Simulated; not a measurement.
Crystal: SiRu.

```
Ru Si
1.0
     2.91612    0.00000    0.00000
     0.00000    2.91612    0.00000
     0.00000    0.00000    2.91612
Ru Si
1 1
Direct
  0.00000 0.00000 0.00000
  0.50000 0.50000 0.50000
```

The cell comes from a database or a generator and needn't be the stable form of this composition.

Program: an electronic-structure code. Alike in all runs: task density of states; potentials or basis all-electron LAPW, scalar-relativistic; no spin polarisation; cell as given; k mesh 9 × 9 × 9; cutoff (eV) 250; smearing fermi-dirac 0.05 eV; basis error allowed 0.001 eV/atom.

Question: Order these runs on this cell by their pressure, lowest first.
A. level PBEsol
B. level PBEsol+U; U Ru d U = 2 eV
C. level PBEsol+U; U Ru d U = 6 eV

Answer: C (-6.3 GPa), B (-3.2 GPa), A (-1.4 GPa).

Caveats: U is the effective U less J, on atomic orbitals that reach past the spheres (some runs); U without spin polarisation on a metal has little footing (some runs); the U is typed as a test and isn't derived for this compound (some runs).

Time and hardware: 3 timed runs behind this (inputs of 2 atoms) took 7.1 to 9.7 s of wall time each, on one thread of Arm Neoverse V1. Launch command: `dft run input.yaml --threads 1 --pin off --max-ram 3072MiB --backend cpu --events-out ev --progress --plain --runs-dir out`. The hosts were shared, and the program was a development build.
